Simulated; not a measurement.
Relaxation of TiGa

Method: DFT PBE, scalar-relativistic, plane waves, PAW. Settings: 420 eV cutoff, 16×16×12 k-mesh, Gaussian smearing of 0.10 eV, no spin polarisation.

What was changed: relaxed at 50 GPa.

Other phases may be more stable at this pressure.

Input:

```yaml
crystal:
  lattice:
    - [2.6029410792, 0.0, 0.0]
    - [0.0, 2.6029410792, 0.0]
    - [0.0, 0.0, 3.6798816797]
  atoms:
    - { symbol: Ti, position: [0.5, 0.5, 0.5] }
    - { symbol: Ga, position: [0.0, 0.0, 0.0] }
basis:
  ecutwfc: 420
kpoints:
  mp_grid: { grid: [16, 16, 12] }
hamiltonian:
  xc: pbe
scf:
  occupations: { method: gaussian, width: 0.1 }
output:
  forces: true
  stress: true
  eigenvalues: true
relax:
  adjacent_minimum: "off"
  f_tol: 0.008
  max_steps: 50
  cell: { stress_tol: 0.08, p_target: 50.0 }
```

F is the free energy. Steps run on the plane waves of an earlier cell, but the last one, and at times one on the way, on a freshly chosen basis, so a repeated geometry can differ a little in energy. The relaxation lowers the enthalpy F + PV at the target pressure, so F itself can rise.

Steps:

```tsv
step	F − F(1) (eV)	largest force component (eV/Å)	V (Å³/atom)	P (GPa)
1	0.0000	0.000	12.466	45.00
2	0.1633	0.000	12.194	51.55
3	0.1235	0.000	12.257	49.97
4	0.1237	0.000	12.257	49.98
```

Relaxed structure:

```yaml
crystal:
  lattice:
    - [2.58684, 0.00000, 0.00000]
    - [0.00000, 2.58684, 0.00000]
    - [0.00000, 0.00000, 3.66340]
  atoms:
    - { symbol: Ti, position: [0.50000, 0.50000, 0.50000] }
    - { symbol: Ga, position: [0.00000, 0.00000, 0.00000] }
```

It takes space group P4/mmm (No. 123, tetragonal). The conventional cell has a = 2.587 Å, b = 2.587 Å, c = 3.663 Å, α = 90.00°, β = 90.00°, γ = 90.00°. Ti (site symmetry 4/mmm) has 4 Ti at 2.59 Å and 8 Ga at 2.59 Å as nearest neighbours. Ga (site symmetry 4/mmm) is surrounded by 4 Ga at 2.59 Å and 8 Ti at 2.59 Å.

The run converged. The run took about 18 core-seconds.